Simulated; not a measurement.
The system is InTe.

```
Te In
1.0
     3.88236    0.00000    0.00000
     0.00000    3.88236    0.00000
     0.00000    0.00000    3.88236
Te In
1 1
Direct
  0.50000 0.50000 0.50000
  0.00000 0.00000 0.00000
```

The cell comes from a database or a generator and needn't be the stable form of this composition.

Base run:

| Quantity | Value |
| --- | --- |
| Program | unnamed code |
| Functional | revPBE |
| Potentials or basis | built-in PAW |
| Cutoff | 420 eV (not typed: the program's choice for these potentials) |
| k mesh | 7 × 7 × 7 |
| Occupations | fermi-dirac, width 0.05 eV |
| Spin | no spin polarisation |

Its results: band gap on the k mesh none (metal or under the smearing width); pressure 1.1 GPa.

Question: After a change of settings the same cell gave: band gap on the k mesh none (metal or under the smearing width); pressure 1.6 GPa. Which change was it?
A. functional from revPBE to HSE06 form with a typed share of exact exchange; k mesh from 7 × 7 × 7 to 4 × 4 × 4
B. functional from revPBE to PBE
C. functional from revPBE to RPBE
D. functional from revPBE to PBE; occupations from fermi-dirac, width 0.05 eV to gaussian, width 0.011 eV

Answer: C.

Caveats: spin-orbit coupling is left out, which moves the levels of the heavy elements; the PAW data sets come from PBE, with cores solved anew for the run's functional, which leaves a small shift of forces and pressure.

Time and hardware: 6 timed runs behind this (inputs of 2 atoms) took 2 to 18 s of wall time each (median 4.7 s), on 2 threads of Intel Xeon Platinum 8223CL (Skylake/Cascade Lake) or Intel Xeon at 2.5 GHz (Skylake/Cascade Lake). For example: PBE single point, 2 s; revPBE band structure, 4.4 s; PBE band structure, 4.5 s; RPBE band structure, 4.9 s. Each time covers all that its run computed. The hosts were shared, and the program was a development build.
